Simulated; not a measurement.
# How much do the gradients of SeO2 depend on the method?

Cell: a Materials Project structure (computed, not necessarily an observed phase), atoms as given.

```cif
data_structure
_symmetry_space_group_name_H-M 'P 1'
_symmetry_Int_Tables_number 1
_cell_length_a 8.6763
_cell_length_b 8.7726
_cell_length_c 5.2078
_cell_angle_alpha 90.000
_cell_angle_beta 90.000
_cell_angle_gamma 90.000
_cell_volume 396.39
loop_
_atom_site_label
_atom_site_type_symbol
_atom_site_fract_x
_atom_site_fract_y
_atom_site_fract_z
_atom_site_occupancy
Se1 Se 0.78124 0.86436 0.00000 1
Se2 Se 0.71876 0.36436 0.00000 1
Se3 Se 0.87732 0.21332 0.50000 1
Se4 Se 0.62268 0.71332 0.50000 1
Se5 Se 0.12268 0.78668 0.50000 1
Se6 Se 0.28124 0.63564 0.00000 1
Se7 Se 0.21876 0.13564 0.00000 1
Se8 Se 0.37732 0.28668 0.50000 1
O9 O 0.06515 0.18286 0.50000 1
O10 O 0.67913 0.54768 0.00000 1
O11 O 0.86985 0.36053 0.24976 1
O12 O 0.86985 0.36053 0.75024 1
O13 O 0.43485 0.68286 0.50000 1
O14 O 0.36985 0.13947 0.75024 1
O15 O 0.36985 0.13947 0.24976 1
O16 O 0.32087 0.45232 0.00000 1
O17 O 0.56515 0.31714 0.50000 1
O18 O 0.93485 0.81714 0.50000 1
O19 O 0.13015 0.63947 0.75024 1
O20 O 0.63015 0.86053 0.24976 1
O21 O 0.17913 0.95232 0.00000 1
O22 O 0.13015 0.63947 0.24976 1
O23 O 0.63015 0.86053 0.75024 1
O24 O 0.82087 0.04768 0.00000 1
```

Sites (sets of like atoms) are named by element and the number of their first atom in this list.

First run. The numbers come from a DFT calculation (PBE, plane waves and PAW, scalar-relativistic, 420 eV cutoff, Γ-centred 3×3×4 k-points, Fermi–Dirac smearing 0.02 eV).

```tsv
site	atom	V_zz (10²¹ V/m²)	η
Se1	1	-35.4	0.21
Se3	3	-35.0	0.21
O9	9	13.44	0.25
O10	10	13.42	0.24
O11	11	14.55	0.90
```

Second run. The same atoms and settings, except that the functional is r2SCAN and the cutoff is 500 eV.

Task: What does the second run give?

Result: 

| site | atom | V_zz | η | change of V_zz |
| --- | --- | --- | --- | --- |
| Se1 | 1 | -38.0 | 0.21 | -2.63 |
| Se3 | 3 | -37.6 | 0.21 | -2.58 |
| O9 | 9 | 14.21 | 0.25 | +0.77 |
| O10 | 10 | 14.20 | 0.24 | +0.78 |
| O11 | 11 | 15.24 | 0.93 | +0.69 |

The largest change of V_zz is on Se1, from -35.4 to -38.0. In per cent, |V_zz| changes by +7 on Se, +5 to +6 on O (all sites that start above 0.5).

For the first run: The largest force is 0.3 eV/Å, so the atoms aren't at the calculated equilibrium and relaxing them would move these values.
For the second run: At this cell the r2SCAN pressure is -6 GPa, so with r2SCAN the cell would shrink if it were relaxed. The entry's cell may itself be off. The largest force is 1.1 eV/Å, so the atoms aren't at the calculated equilibrium and relaxing them would move these values.

Time and hardware: of two timed runs behind this (inputs of 24 atoms), the shorter took 86 s of wall time and the longer 2.8 min, on one thread of Arm Neoverse V1. Launch command: `dft run input.yaml --threads 1 --pin off --max-ram 2560MiB --backend cpu --events-out ev --progress --plain --runs-dir out`. The hosts were shared, so the times are rough. The program was a development build.
